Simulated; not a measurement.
A plane-wave DFT run (scalar-relativistic PAW potentials unless the input names others): input and command.

```yaml
crystal:
  lattice:
    - [1.8866089269, -4.977684366, 0.0]
    - [3.773313741, 3.63041e-05, -3.7712904491]
    - [3.773313741, 3.63041e-05, 3.7712904491]
  atoms:
    - { symbol: Zr, position: [0.710158478, 0.947460968, 0.697460968] }
    - { symbol: Zr, position: [0.710158478, 0.447460968, 0.197460968] }
    - { symbol: Zr, position: [0.289841522, 0.052539032, 0.302539032] }
    - { symbol: Zr, position: [0.289841522, 0.552539032, 0.802539032] }
    - { symbol: Si, position: [0.1572248329, 0.0857010913, 0.8357010913] }
    - { symbol: Si, position: [0.1572248329, 0.5857010913, 0.3357010913] }
    - { symbol: Si, position: [0.8427751671, 0.9142989087, 0.1642989087] }
    - { symbol: Si, position: [0.8427751671, 0.4142989087, 0.6642989087] }
basis:
  ecutwfc: 420
kpoints:
  mp_grid: { grid: [8, 8, 8] }
hamiltonian:
  xc: pbe
scf:
  occupations: { method: fermi_dirac, width: 0.3 }
  n_extra_bands: 0
  max_iter: 80
output:
  forces: true
  eigenvalues: true
  stress: true
```

```bash
dft run input.yaml --threads 1 --pin off --max-ram 2560MiB --backend cpu --events-out ev --progress --plain --runs-dir out
```

Q: What will the program do with this input?

A: The program refuses it, because of too few bands (scf.n_extra_bands: not typed → 0). Also changed, but not at fault: scf.occupations: {"method": "gaussian", "width": 0.1} → {"method": "fermi_dirac", "width": 0.3}. With the sound run's settings it is accepted.

Abridged log:
```
Error: inconsistent input (scf.n_extra_bands, scf.occupations.method): n_bands = 32 leaves no empty band above the 32 bands per channel that the deck's 64 electrons occupy, and the occupations search for the Fermi level (a smearing at a finite width, or tetrahedra): a level found among occupied bands alone can fill a metal as an insulator; raise scf.n_extra_bands until at least 33 bands are solved (omitted, it auto-derives to 46) (see scf.n_extra_bands in the input reference)
```